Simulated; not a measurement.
Input and command of a calculation (plane waves; scalar-relativistic PAW potentials unless the input names others):

```yaml
crystal:
  lattice:
    - [2.3881772197, 0.0, 0.0]
    - [-1.1940886098, 2.068222141, 0.0]
    - [0.0, 0.0, 25.4916499032]
  atoms:
    - { symbol: C, position: [0.0, 0.0, 0.5711557753] }
    - { symbol: C, position: [0.0, 0.0, 0.4288442247] }
    - { symbol: C, position: [0.3333333333, 0.6666666667, 0.4288237756] }
    - { symbol: C, position: [0.6666666667, 0.3333333333, 0.5711762244] }
basis:
  ecutwfc: 420
kpoints:
  mp_grid: { grid: [24, 24, 4] }
hamiltonian:
  xc: pbe
  dispersion: d3bj
  pseudopotentials: { kind: nc }
scf:
  occupations: { method: gaussian, width: 0.15 }
  max_iter: 100
output:
  forces: true
  eigenvalues: true
  stress: true
magnetization:
  spin_polarized: true
  spin_orbit: true
```

```bash
dft run input.yaml --threads 1 --pin off --max-ram 2560MiB --backend cpu --events-out ev --progress --plain --runs-dir out
```

Question: Will this input run?

Answer: The program refuses it, because of spin-orbit coupling on scalar files and without noncollinear: true (magnetization: not typed → {"spin_polarized": true, "spin_orbit": true}; hamiltonian.pseudopotentials: not typed → {"kind": "nc"}). Without those keys it is accepted.

Abridged log:
```
Error: 2 input errors — fix all and re-run
  1. inconsistent input (magnetization.spin_orbit, magnetization.noncollinear): true requires noncollinear: true — spin–orbit coupling acts on 2-spinor wavefunctions; set both flags
  2. inconsistent input (magnetization.spin_orbit, hamiltonian.pseudopotentials.kind): true requires a fully-relativistic hamiltonian.pseudopotentials.kind (nc_fr or paw_fr), or kind: all_electron without datasets and paw, which then solves Dirac's equation on LAPW. paw_fr resolves this project's PAW files (source: dft) by j as it reads them
```